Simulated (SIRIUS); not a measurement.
# Ta2C (P-3m1) in SIRIUS: tuning threads

Aim: find the choice of threads that runs Ta2C fastest, at PBE. This setting moves, with any that are tied to it; all else stays.

Everything below comes from runs of SIRIUS 7.12.0. Logs are shortened: lines on timing, memory, paths and dates and some standing lists are left out, and cuts for length are marked. The log counts tension as positive stress, the text compression.

## Step 1: The crystal as given

The structure is trigonal, space group P-3m1 (No. 164). Conventional cell: a = 3.106 Å, b = 3.106 Å, c = 4.946 Å, α = 90.00°, β = 90.00°, γ = 120.00°. Around Ta (site symmetry 3m) lie 3 C at 2.18 Å. C (site symmetry -3m) has 6 Ta at 2.18 Å as nearest neighbours.

## Step 2: With threads 1

Input file sirius.json:

```json
{
  "control": {
    "processing_unit": "cpu",
    "std_evp_solver_name": "lapack",
    "gen_evp_solver_name": "lapack",
    "verbosity": 2,
    "print_forces": true,
    "ortho_rf": true,
    "use_second_variation": true,
    "rmt_max": 3.0,
    "num_bands_to_print": 24,
    "save_wf": true
  },
  "parameters": {
    "electronic_structure_method": "full_potential_lapwlo",
    "xc_functionals": ["XC_GGA_X_PBE", "XC_GGA_C_PBE"],
    "core_relativity": "dirac",
    "valence_relativity": "iora",
    "num_fv_states": 41,
    "smearing": "fermi_dirac",
    "smearing_width": 0.0018374661,
    "pw_cutoff": 23,
    "gk_cutoff": 4.44,
    "lmax_apw": 13,
    "lmax_rho": 8,
    "lmax_pot": 8,
    "num_mag_dims": 0,
    "auto_rmt": 0,
    "ngridk": [10, 10, 6],
    "shiftk": [0, 0, 0],
    "num_dft_iter": 100,
    "energy_tol": 1e-07,
    "density_tol": 1e-05,
    "use_symmetry": true
  },
  "settings": {"tol_ne": 1e-10},
  "iterative_solver": {"type": "exact"},
  "mixer": {"type": "anderson", "beta": 0.5, "max_history": 8},
  "unit_cell": {
    "lattice_vectors": [[5.8693003705, 0.0, 0.0], [-2.9346501852, 5.0829632232, 0.0], [0.0, 0.0, 9.3473413028]],
    "atom_types": ["C", "Ta"],
    "atom_files": {"C": "C.json", "Ta": "Ta.json"},
    "atoms": {
      "C": [[0.0, 0.0, 0.0]],
      "Ta": [[0.6666666667, 0.3333333333, 0.74799], [0.3333333333, 0.6666666667, 0.25201]]
    }
  }
}
```

Input file C.json:

```json
{
  "name": "carbon",
  "symbol": "C",
  "number": 6,
  "mass": 12.0107,
  "rmin": 1e-06,
  "rmt": 1.53,
  "nrmt": 800,
  "rinf": 14.98,
  "core": "1s",
  "valence": [
    {"basis": [{"enu": 0.26, "dme": 0, "n": 0, "auto": 0}, {"enu": 0.26, "dme": 1, "n": 0, "auto": 0}]},
    {"l": 0, "n": 1, "basis": [{"enu": 0.259, "dme": 0, "n": 0, "auto": 0}]},
    {"l": 1, "n": 2, "basis": [{"enu": 0.36, "dme": 0, "n": 0, "auto": 0}]},
    {"l": 2, "n": 3, "basis": [{"enu": 0.36, "dme": 0, "n": 0, "auto": 0}]},
    {"l": 3, "n": 4, "basis": [{"enu": 0.36, "dme": 0, "n": 0, "auto": 0}]}
  ],
  "lo": [
    {"l": 0, "basis": [{"enu": 0.259, "dme": 0, "n": 0, "auto": 0}, {"enu": 0.259, "dme": 1, "n": 0, "auto": 0}]},
    {"l": 0, "basis": [{"enu": 0.259, "dme": 1, "n": 0, "auto": 0}, {"enu": 0.259, "dme": 2, "n": 0, "auto": 0}]},
    {
      "l": 0,
      "basis": [{"enu": 0.259, "dme": 0, "n": 0, "auto": 0}, {"enu": 5.3852, "dme": 0, "n": 0, "auto": 0}]
    },
    {"l": 1, "basis": [{"enu": 0.36, "dme": 0, "n": 0, "auto": 0}, {"enu": 0.36, "dme": 1, "n": 0, "auto": 0}]},
    {"l": 1, "basis": [{"enu": 0.36, "dme": 1, "n": 0, "auto": 0}, {"enu": 0.36, "dme": 2, "n": 0, "auto": 0}]},
    {"l": 1, "basis": [{"enu": 0.36, "dme": 0, "n": 0, "auto": 0}, {"enu": 6.2552, "dme": 0, "n": 0, "auto": 0}]},
    {"l": 2, "basis": [{"enu": 0.36, "dme": 0, "n": 0, "auto": 0}, {"enu": 0.36, "dme": 1, "n": 0, "auto": 0}]},
    {"l": 2, "basis": [{"enu": 0.36, "dme": 1, "n": 0, "auto": 0}, {"enu": 0.36, "dme": 2, "n": 0, "auto": 0}]},
    {"l": 2, "basis": [{"enu": 0.36, "dme": 0, "n": 0, "auto": 0}, {"enu": 7.0241, "dme": 0, "n": 0, "auto": 0}]},
    {"l": 3, "basis": [{"enu": 0.36, "dme": 0, "n": 0, "auto": 0}, {"enu": 0.36, "dme": 1, "n": 0, "auto": 0}]}
  ],
  "free_atom": [... radial grid and density of the free atom, the start of the SCF ...]
}
```

Input file Ta.json:

```json
{
  "name": "tantalum",
  "symbol": "Ta",
  "number": 73,
  "mass": 180.94788,
  "rmin": 1e-06,
  "rmt": 2.53,
  "nrmt": 800,
  "rinf": 15.8,
  "core": "1s2s2p3s3p3d4s4p4d",
  "valence": [
    {"basis": [{"enu": 0.26, "dme": 0, "n": 0, "auto": 0}, {"enu": 0.26, "dme": 1, "n": 0, "auto": 0}]},
    {"l": 0, "n": 1, "basis": [{"enu": 0.36, "dme": 0, "n": 0, "auto": 0}]},
    {"l": 1, "n": 2, "basis": [{"enu": 0.36, "dme": 0, "n": 0, "auto": 0}]},
    {"l": 2, "n": 3, "basis": [{"enu": 0.36, "dme": 0, "n": 0, "auto": 0}]},
    {"l": 3, "n": 4, "basis": [{"enu": 0.36, "dme": 0, "n": 0, "auto": 0}]},
    {"l": 4, "n": 5, "basis": [{"enu": 0.36, "dme": 0, "n": 0, "auto": 0}]}
  ],
  "lo": [
    {"l": 0, "basis": [{"enu": 0.36, "dme": 0, "n": 0, "auto": 0}, {"enu": 0.36, "dme": 1, "n": 0, "auto": 0}]},
    {
      "l": 0,
      "basis": [{"enu": -2.1772, "dme": 0, "n": 5, "auto": 1}, {"enu": -2.1772, "dme": 1, "n": 5, "auto": 1}]
    },
    {
      "l": 0,
      "basis": [{"enu": -2.1772, "dme": 1, "n": 5, "auto": 1}, {"enu": 0.36, "dme": 0, "n": 0, "auto": 0}]
    },
    {"l": 0, "basis": [{"enu": 0.36, "dme": 0, "n": 0, "auto": 0}, {"enu": 2.8596, "dme": 0, "n": 0, "auto": 0}]},
    {"l": 1, "basis": [{"enu": 0.36, "dme": 0, "n": 0, "auto": 0}, {"enu": 0.36, "dme": 1, "n": 0, "auto": 0}]},
    {
      "l": 1,
      "basis": [{"enu": -0.9503, "dme": 0, "n": 5, "auto": 1}, {"enu": -0.9503, "dme": 1, "n": 5, "auto": 1}]
    },
    {
      "l": 1,
      "basis": [{"enu": -0.9503, "dme": 1, "n": 5, "auto": 1}, {"enu": 0.36, "dme": 0, "n": 0, "auto": 0}]
    },
    {"l": 1, "basis": [{"enu": 0.36, "dme": 0, "n": 0, "auto": 0}, {"enu": 3.2346, "dme": 0, "n": 0, "auto": 0}]},
    {"l": 2, "basis": [{"enu": 0.36, "dme": 0, "n": 0, "auto": 0}, {"enu": 0.36, "dme": 1, "n": 0, "auto": 0}]},
    {"l": 2, "basis": [{"enu": 0.36, "dme": 1, "n": 0, "auto": 0}, {"enu": 0.36, "dme": 2, "n": 0, "auto": 0}]},
    {"l": 2, "basis": [{"enu": 0.36, "dme": 0, "n": 0, "auto": 0}, {"enu": 2.7972, "dme": 0, "n": 0, "auto": 0}]},
    {"l": 3, "basis": [{"enu": 0.36, "dme": 0, "n": 0, "auto": 0}, {"enu": 0.36, "dme": 1, "n": 0, "auto": 0}]},
    {
      "l": 3,
      "basis": [{"enu": -0.4247, "dme": 0, "n": 4, "auto": 1}, {"enu": -0.4247, "dme": 1, "n": 4, "auto": 1}]
    },
    {
      "l": 3,
      "basis": [{"enu": -0.4247, "dme": 1, "n": 4, "auto": 1}, {"enu": 0.36, "dme": 0, "n": 0, "auto": 0}]
    },
    {"l": 3, "basis": [{"enu": 0.36, "dme": 0, "n": 0, "auto": 0}, {"enu": 3.9845, "dme": 0, "n": 0, "auto": 0}]},
    {"l": 4, "basis": [{"enu": 0.36, "dme": 0, "n": 0, "auto": 0}, {"enu": 0.36, "dme": 1, "n": 0, "auto": 0}]},
    {"l": 4, "basis": [{"enu": 0.36, "dme": 0, "n": 0, "auto": 0}, {"enu": 3.3596, "dme": 0, "n": 0, "auto": 0}]}
  ],
  "free_atom": [... radial grid and density of the free atom, the start of the SCF ...]
}
```

Input file sirius_start.json:

```json
{
  "control": {
    "processing_unit": "cpu",
    "std_evp_solver_name": "lapack",
    "gen_evp_solver_name": "lapack",
    "verbosity": 1,
    "print_forces": false,
    "ortho_rf": true,
    "use_second_variation": true,
    "rmt_max": 3.0,
    "num_bands_to_print": 24,
    "save_wf": false
  },
  "parameters": {
    "electronic_structure_method": "full_potential_lapwlo",
    "xc_functionals": ["XC_LDA_X", "XC_LDA_C_PW"],
    "core_relativity": "dirac",
    "valence_relativity": "iora",
    "num_fv_states": 41,
    "smearing": "fermi_dirac",
    "smearing_width": 0.0055123983,
    "pw_cutoff": 23,
    "gk_cutoff": 3.56,
    "lmax_apw": 13,
    "lmax_rho": 8,
    "lmax_pot": 8,
    "num_mag_dims": 0,
    "auto_rmt": 0,
    "ngridk": [4, 4, 2],
    "shiftk": [0, 0, 0],
    "num_dft_iter": 30,
    "energy_tol": 0.01,
    "density_tol": 0.05,
    "use_symmetry": true
  },
  "settings": {"tol_ne": 1e-10},
  "iterative_solver": {"type": "exact"},
  "mixer": {"type": "anderson", "beta": 0.5, "max_history": 8},
  "unit_cell": {
    "lattice_vectors": [[5.8693003705, 0.0, 0.0], [-2.9346501852, 5.0829632232, 0.0], [0.0, 0.0, 9.3473413028]],
    "atom_types": ["C", "Ta"],
    "atom_files": {"C": "C.json", "Ta": "Ta.json"},
    "atoms": {
      "C": [[0.0, 0.0, 0.0]],
      "Ta": [[0.6666666667, 0.3333333333, 0.74799], [0.3333333333, 0.6666666667, 0.25201]]
    }
  }
}
```

Potentials or basis: all-electron FP-LAPW, apw+lo standard.

Run with:

```console
> OMP_NUM_THREADS=1 sirius.scf --input=sirius_start.json --output=start.json
> OMP_NUM_THREADS=1 sirius.scf --input=sirius.json --output=output.json --task=1
```

It took 7.6 min on 1 thread of Arm Neoverse N1, host not shared.

The calculation hadn't finished when its time ran out.

## Step 3: With threads 2

sirius.json is that of step 2.

C.json is that of step 2.

Ta.json is that of step 2.

sirius_start.json is that of step 2.

Potentials or basis: all-electron FP-LAPW, apw+lo standard.

Run with:

```console
> OMP_NUM_THREADS=2 sirius.scf --input=sirius_start.json --output=start.json
> OMP_NUM_THREADS=2 sirius.scf --input=sirius.json --output=output.json --task=1
```

Run time: 7.4 min. Hardware: 2 threads of Arm Neoverse N1, host not shared.

The run was cut off at its time limit.

## Step 4: With threads 4

sirius.json is that of step 3.

C.json is that of step 3.

Ta.json is that of step 3.

sirius_start.json is that of step 3.

Run with:

```console
> OMP_NUM_THREADS=4 sirius.scf --input=sirius_start.json --output=start.json
> OMP_NUM_THREADS=4 sirius.scf --input=sirius.json --output=output.json --task=1
```

Run time: 5.4 min. Hardware: 4 threads of Arm Neoverse N1, host not shared; peak memory 1.2 GiB.

The run converged. Its results:

* Free energy: -851455.3974 eV
* Largest force: 0.184 eV/Å
* Band gap on the k mesh: none (metal or under the smearing width)
* All electrons inside the program's atomic spheres: Ta 71.01; C 4.59 (radii C 1.53, Ta 2.53 bohr)

## Step 5: With threads 8

sirius.json is that of step 4.

C.json is that of step 4.

Ta.json is that of step 4.

sirius_start.json is that of step 4.

Run with:

```console
> OMP_NUM_THREADS=8 sirius.scf --input=sirius_start.json --output=start.json
> OMP_NUM_THREADS=8 sirius.scf --input=sirius.json --output=output.json --task=1
```

Wall time 4.6 min (8 threads of Arm Neoverse N1, host not shared); peak memory 1.2 GiB.

The run converged. Its results:

```
Free energy                                       : -851455.3974 eV
Largest force                                     : 0.184 eV/Å
Band gap on the k mesh                            : none (metal or under the smearing width)
All electrons inside the program's atomic spheres : Ta 71.01; C 4.59 (radii C 1.53, Ta 2.53 bohr)
```

## Step 6: With threads 16

sirius.json is that of step 5.

C.json is that of step 5.

Ta.json is that of step 5.

sirius_start.json is that of step 5.

Potentials or basis: all-electron FP-LAPW, apw+lo standard.

Run with:

```console
> OMP_NUM_THREADS=16 sirius.scf --input=sirius_start.json --output=start.json
> OMP_NUM_THREADS=16 sirius.scf --input=sirius.json --output=output.json --task=1
```

Wall time 4.2 min (16 threads of Arm Neoverse N1, host not shared); peak memory 1.2 GiB.

It converged, with:

| Item | Value |
| --- | --- |
| Free energy | -851455.3974 eV |
| Largest force | 0.184 eV/Å |
| Band gap on the k mesh | none (metal or under the smearing width) |
| All electrons inside the program's atomic spheres | Ta 71.01; C 4.59 (radii C 1.53, Ta 2.53 bohr) |

## Step 7: With threads 32

sirius.json is that of step 6.

C.json is that of step 6.

Ta.json is that of step 6.

sirius_start.json is that of step 6.

Run with:

```console
> OMP_NUM_THREADS=32 sirius.scf --input=sirius_start.json --output=start.json
> OMP_NUM_THREADS=32 sirius.scf --input=sirius.json --output=output.json --task=1
```

Run time: 4.1 min. Hardware: 32 threads of Arm Neoverse N1, host not shared; peak memory 1.3 GiB.

The run converged. Its results:

```
Free energy                                       : -851455.3974 eV
Largest force                                     : 0.184 eV/Å
Band gap on the k mesh                            : none (metal or under the smearing width)
All electrons inside the program's atomic spheres : Ta 71.01; C 4.59 (radii C 1.53, Ta 2.53 bohr)
```

## Step 8: With threads 56

sirius.json is that of step 7.

C.json is that of step 7.

Ta.json is that of step 7.

sirius_start.json is that of step 7.

Potentials or basis: all-electron FP-LAPW, apw+lo standard.

Run with:

```console
> OMP_NUM_THREADS=56 sirius.scf --input=sirius_start.json --output=start.json
> OMP_NUM_THREADS=56 sirius.scf --input=sirius.json --output=output.json --task=1
```

Log:

```text
[info] SIRIUS version : 7.12.0
[info] number of MPI ranks           : 1
[info] MPI grid                      : 1 1
[info] maximum number of OMP threads : 56
[fft] FFT context for density and potential
[fft] =====================================
[fft]   plane wave cutoff                     : 23
[fft]   grid size                             : 45 45 72   total : 145800
[fft]   grid limits                           : -22 22   -22 22   -35 36
[fft]   number of G-vectors within the cutoff : 57369
[fft]   number of G-shells                    : 2858
[fft] FFT context for coarse grid
[fft] =====================================
[fft]   plane wave cutoff                     : 8.88
[fft]   grid size                             : 20 20 30   total : 12000
[fft]   grid limits                           : -9 10   -9 10   -14 15
[fft]   number of G-vectors within the cutoff : 3309
[fft]   number of G-shells                    : 214
[unit cell] lattice vectors
[unit cell]   a1 :       5.8693003705      0.0000000000      0.0000000000
[unit cell]   a2 :      -2.9346501852      5.0829632232      0.0000000000
[unit cell]   a3 :       0.0000000000      0.0000000000      9.3473413028
[unit cell] reciprocal lattice vectors
[unit cell]   b1 :       1.0705169118      0.6180632272     -0.0000000000
[unit cell]   b2 :       0.0000000000      1.2361264544      0.0000000000
[unit cell]   b3 :       0.0000000000     -0.0000000000      0.6721895675
[unit cell] unit cell volume :       278.86332656 [a.u.^3]
[unit cell] 1/sqrt(omega)    :         0.05988310
[unit cell] MT volume        :       150.67133240 (54.03%)
[unit cell] IT volume        :       128.19199416 (45.97%)
[unit cell] number of atom types : 2
[unit cell] type id : 0 symbol :  C mt_radius :   1.530000 num_atoms : 1
[unit cell] type id : 1 symbol : Ta mt_radius :   2.530000 num_atoms : 2
[unit cell] total number of atoms : 3
[unit cell] number of symmetry classes : 2
[unit cell] atom id  type id  class id             position                      vector_field
[unit cell] ------------------------------------------------------------------------------------------
[unit cell]      0        0        0      0.00000   0.00000   0.00000      0.00000   0.00000   0.00000
[... 424 lines left out ...]
[generate_core_charge_density]   n,l,k : 1 0 1  energy :       -2471.90187433
[generate_core_charge_density]   n,l,k : 2 0 1  energy :        -423.88950480
[generate_core_charge_density]   n,l,k : 2 1 1  energy :        -405.03780980
[generate_core_charge_density]   n,l,k : 2 1 2  energy :        -358.35119314
[generate_core_charge_density]   n,l,k : 3 0 1  energy :         -96.60589996
[generate_core_charge_density]   n,l,k : 3 1 1  energy :         -88.23790173
[generate_core_charge_density]   n,l,k : 3 1 2  energy :         -78.18633831
[generate_core_charge_density]   n,l,k : 3 2 2  energy :         -64.07842646
[generate_core_charge_density]   n,l,k : 3 2 3  energy :         -61.88927485
[... 31 lines left out ...]
[find] valence_eval_sum               :     -20.34366542
[find] core_eval_sum                  :  -19104.86224580
[find] kinetic energy                 :   35122.08875580
[find] enuc                           :  -39067.19810271
[find] <rho|V^{XC}>                   :    -838.07020727
[find] <rho|E^{XC}>                   :    -640.68685209
[find] <mag|B^{XC}>                   :       0.00000000
[find] <rho|V^{H}>                    :  -53409.22445975
[find] smearing (-TS)                 :      -0.00026607
[find] SCF correction                 :      -0.00002236
[find] Total energy                   :  -31290.40845123 (Ha),  -62580.81690247 (Ry)
[find] Free energy (E-TS)             :  -31290.40871731 (Ha),  -62580.81743461 (Ry)
[find] band gap (eV)                  :       0.00000000
[find] Efermi                         :       0.47159494
[find] iteration : 8, RMS (target) : 5.0093e-06 (1.0000e-05) , energy difference (target) : -2.0649e-08 (1.0000e-07)
[find] converged after 9 SCF iterations!
Warning in function "check_num_electrons" at src/density/density.cpp:1179
wrong number of electrons
  obtained value : 152
  target value : 152
  difference : 4.84481e-05
  total core leakage : 4.20662e-05
    atom class : 0, core leakage : 3.91924e-05
    atom class : 1, core leakage : 1.43687e-06
[find] Charges and magnetic moments
[find] --------------------------------------------------------------------------------
[find] atom      charge    core leakage
[find] --------------------------------------------------------------------------------
[find]    0    4.586823    3.919243e-05
[find]    1   71.006072    1.436866e-06
[find]    2   71.006072    1.436866e-06
[find] total core leakage    : 4.20661596e-05
[find] interstitial charge   : 5.400984
[find] total charge          : 151.999952
[find] Energy
[find] --------------------------------------------------------------------------------
[find] valence_eval_sum               :     -20.34366542
[find] core_eval_sum                  :  -19104.86224580
[find] kinetic energy                 :   35122.08875580
[find] enuc                           :  -39067.19810271
[find] <rho|V^{XC}>                   :    -838.07020727
[find] <rho|E^{XC}>                   :    -640.68685209
[find] <mag|B^{XC}>                   :       0.00000000
[find] <rho|V^{H}>                    :  -53409.22445975
[find] smearing (-TS)                 :      -0.00026607
[find] SCF correction                 :      -0.00002236
[find] Total energy                   :  -31290.40845123 (Ha),  -62580.81690247 (Ry)
[find] Free energy (E-TS)             :  -31290.40871731 (Ha),  -62580.81743461 (Ry)
[find] band gap (eV)                  :       0.00000000
[find] Efermi                         :       0.47159494
[ground_state]
[ground_state] ==== total Forces in Ha/bohr =====
[ground_state] atom:    0, force:       0.0000000      0.0000000      0.0000000
[ground_state] atom:    1, force:      -0.0000000      0.0000000     -0.0035812
[ground_state] atom:    2, force:       0.0000000      0.0000000      0.0035812
[ground_state] ==== contribution from density =====
[ground_state] atom:    0, force:       0.0000000      0.0000000      0.0000000
[ground_state] atom:    1, force:      -0.0000000      0.0000000     -0.3281590
[ground_state] atom:    2, force:       0.0000000      0.0000000      0.3281590
[ground_state] ==== contribution from Hartree potential =====
[ground_state] atom:    0, force:       0.0000000      0.0000000      0.0000000
[ground_state] atom:    1, force:       0.0000000      0.0000000      0.1769090
[ground_state] atom:    2, force:      -0.0000000      0.0000000     -0.1769090
[ground_state] ==== contribution from IBS =====
[ground_state] atom:    0, force:       0.0000000      0.0000000      0.0000000
[ground_state] atom:    1, force:      -0.0000000      0.0000000      0.1476689
[ground_state] atom:    2, force:       0.0000000      0.0000000     -0.1476689
```

It took 4.3 min on 56 threads of Arm Neoverse N1, host not shared; peak memory 1.4 GiB.

What came out:

| Property | Result |
| --- | --- |
| Free energy | -851455.3974 eV |
| Largest force | 0.184 eV/Å |
| Band gap on the k mesh | none (metal or under the smearing width) |
| All electrons inside the program's atomic spheres | Ta 71.01; C 4.59 (radii C 1.53, Ta 2.53 bohr) |

## Step 9: Result

```
threads  energy less the last converged row (meV/atom)  SCF cycles  wall time (s)  peak memory (GiB)
      1                          timed out after 460 s           -              -                  -
      2                          timed out after 450 s           -              -                  -
      4                                           0.00           9            320                1.2
      8                                           0.00           9            280                1.2
     16                                           0.00           9            250                1.2
     32                                           0.00           9            250                1.3
     56                                           0.00           9            260                1.4
```

Fastest here: 32 (250 s), level within noise with 8, 16, 56; slowest of those that converged: 4 (320 s). These are single runs, one after another on one machine, so differences under about a fifth mean little.
